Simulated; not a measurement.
## TiO₂: F on an O site

Level of theory: DFT PBE+U, scalar-relativistic, plane waves, PAW. Run with 420 eV cutoff, 2×2×2 k-mesh, shifted by half a step, Gaussian smearing of 0.01 eV, collinear spin in charge 0 alone, U_eff Ti 4.0 eV on d shells.

Host crystal, relaxed:

```
CELL_PARAMETERS angstrom
-1.90900 1.90900 4.88756
1.90900 -1.90900 4.88756
1.90900 1.90900 -4.88756
ATOMIC_POSITIONS crystal
Ti 0.00000 0.00000 0.00000
Ti 0.75000 0.25000 0.50000
O 0.95530 0.45530 0.50000
O 0.20530 0.20530 0.00000
O 0.54470 0.04470 0.50000
O 0.79470 0.79470 0.00000
```

Supercell of 30 atoms, rows in host cell vectors: 1 0 2; 1 -1 -1; 0 2 1. Atoms relax at the host's cell from a start displaced at random by 0.05 Å near the defect, so other minima may exist. The cell is small, so energies carry finite-size errors of tenths of an eV. The host's Kohn–Sham gap is 2.62 eV.

With moments and this functional the run may sit in a state above the lowest one.

Defect: F on an O site, charge -1.

Command:

```bash
dft run input.yaml --threads 4 --pin off --max-ram 10240MiB --backend cpu --events-out ev --progress --plain --runs-dir out
```

The input:

```yaml
crystal:
  lattice:
    - [1.9090004054, 5.7270012161, -4.8875562197]
    - [-5.7270012161, 1.9090004054, 4.8875562197]
    - [5.7270012161, -1.9090004054, 4.8875562197]
  atoms:
    - { symbol: Ti, position: [0.9922464662, -0.0063702799, -0.007770095] }
    - { symbol: Ti, position: [0.1972418972, 0.8105063087, 0.3974297637] }
    - { symbol: Ti, position: [0.6092895505, 0.4014381857, 0.2089752167] }
    - { symbol: Ti, position: [0.4070216333, 0.589007881, 0.8154034468] }
    - { symbol: Ti, position: [0.8012571798, 0.1994421693, 0.6017630224] }
    - { symbol: Ti, position: [0.2922384779, 0.4343194282, 0.3315052949] }
    - { symbol: Ti, position: [0.5014351919, 0.2481107363, 0.7481415854] }
    - { symbol: Ti, position: [0.9006794115, 0.8492608272, 0.5484291755] }
    - { symbol: Ti, position: [0.6987808072, 0.0478892899, 0.148745246] }
    - { symbol: Ti, position: [0.099721813, 0.6495853855, 0.9491049263] }
    - { symbol: F, position: [0.3025335847, 0.6630988369, 0.5695969906] }
    - { symbol: O, position: [0.5028104732, 0.4571488362, 0.9618620576] }
    - { symbol: O, position: [0.9004451607, 0.0557369179, 0.7547870375] }
    - { symbol: O, position: [0.6985452839, 0.2523971051, 0.355070675] }
    - { symbol: O, position: [0.0964738356, 0.8541858685, 0.1422637258] }
    - { symbol: O, position: [0.9973534613, 0.1996710165, 0.2038578861] }
    - { symbol: O, position: [0.2006882533, 0.0126452366, 0.608505158] }
    - { symbol: O, position: [0.5980238004, 0.6037785529, 0.4088987759] }
    - { symbol: O, position: [0.4018512487, 0.8040736954, 0.0079163626] }
    - { symbol: O, position: [0.8039439544, 0.4114243701, 0.8080414676] }
    - { symbol: O, position: [0.2979590283, 0.2442119668, 0.1434787789] }
    - { symbol: O, position: [0.5118235624, 0.0556624554, 0.5549761245] }
    - { symbol: O, position: [0.8928055642, 0.6403800377, 0.3471492153] }
    - { symbol: O, position: [0.6956201485, 0.8414699031, 0.9391764539] }
    - { symbol: O, position: [0.1019119334, 0.4444535896, 0.7438079954] }
    - { symbol: O, position: [0.3981618737, 0.4003593648, 0.5967562849] }
    - { symbol: O, position: [0.6018936317, 0.1962130692, 0.9956042811] }
    - { symbol: O, position: [0.0007464148, 0.79344856, 0.7893022899] }
    - { symbol: O, position: [0.7975841262, 0.9928153403, 0.3929898609] }
    - { symbol: O, position: [0.2008175429, 0.5898520233, 0.1966668019] }
  host:
    lattice:
      - [-1.9090004054, 1.9090004054, 4.8875562197]
      - [1.9090004054, -1.9090004054, 4.8875562197]
      - [1.9090004054, 1.9090004054, -4.8875562197]
    atoms:
      - { symbol: Ti, position: [0.0, 0.0, 0.0] }
      - { symbol: Ti, position: [0.75, 0.25, 0.5] }
      - { symbol: O, position: [0.9552981781, 0.4552981781, 0.5] }
      - { symbol: O, position: [0.2052981781, 0.2052981781, 0.0] }
      - { symbol: O, position: [0.5447018219, 0.0447018219, 0.5] }
      - { symbol: O, position: [0.7947018219, 0.7947018219, 0.0] }
total_charge: -1
basis:
  ecutwfc: 420
  xc_grid: 2
kpoints:
  mp_grid: { grid: [2, 2, 2], shift: [0.5, 0.5, 0.5] }
hamiltonian:
  xc: pbe
  hubbard: { sites: [{ species: Ti, l: d, u_eff: 4.0 }] }
scf:
  occupations: { method: gaussian, width: 0.01 }
output:
  forces: true
  stress: false
  eigenvalues: true
  charged_corrections:
    defect_position: [0.3, 0.65529818, 0.55529818]
    epsilon: [[42.7313, 0.0, 0.0], [0.0, 42.7313, 0.0], [0.0, 0.0, 23.026]]
  write_density: true
  write_potential: true
  elf: true
  volumetric_format: npy
relax:
  adjacent_minimum: "off"
  f_tol: 0.025
  max_steps: 45
```

From the output:

```
Warning: RAYON_NUM_THREADS=4 ignored (pool sized by the plan → 4); use --threads N
Crystal: 30 atoms, lattice volume = 356.233 Å³
Basis set: ecut = 420 eV, 6909 PW (Γ), exchange–correlation on 108×108×108 points (8 copies of the dense FFT grid, shifted against one another)
Bands: 151, of which v1, the nominal top of the filled ones, is band 121 counted from 1 (120 counted from 0)
Symmetry: 1 space group operations
Space group: P1 (ITA 1), of the structure as read, at distance tolerance 7.1e-5 Å
k-points: 4 of 8 (time reversal used)
relax step   1: F+E_penalty+E_count = -36584.36727564 eV  Δ(F+E_penalty+E_count) = +0.000e0 eV  max|allowed force component| = 1.007e0 eV/Å  Δτ_max = 0.0000 Å
relax step   2: F+E_penalty+E_count = -36584.48267771 eV  Δ(F+E_penalty+E_count) = -1.154e-1 eV  max|allowed force component| = 7.507e-1 eV/Å  Δτ_max = 0.0312 Å
relax step   3: F+E_penalty+E_count = -36584.59772241 eV  Δ(F+E_penalty+E_count) = -1.150e-1 eV  max|allowed force component| = 2.814e-1 eV/Å  Δτ_max = 0.0995 Å
relax step   4: F+E_penalty+E_count = -36584.61361844 eV  Δ(F+E_penalty+E_count) = -1.590e-2 eV  max|allowed force component| = 1.889e-1 eV/Å  Δτ_max = 0.0688 Å
relax step   5: F+E_penalty+E_count = -36584.62138714 eV  Δ(F+E_penalty+E_count) = -7.769e-3 eV  max|allowed force component| = 6.183e-2 eV/Å  Δτ_max = 0.0188 Å
relax step   6: F+E_penalty+E_count = -36584.62263242 eV  Δ(F+E_penalty+E_count) = -1.245e-3 eV  max|allowed force component| = 2.258e-2 eV/Å  Δτ_max = 0.0045 Å
SCF converged after 10 iterations
Free energy (F): -36584.622632 eV
E sigma→0 (E₀):  -36584.622570 eV
Fermi energy:    10.302015 eV
```

The relaxation gained 0.26 eV in 6 steps. The run took 2.2 min on 4 threads of Intel(R) Xeon(R) Platinum 8259CL CPU @ 2.50GHz (Skylake/Cascade Lake), with other jobs on the host, peak memory 1.4 GiB.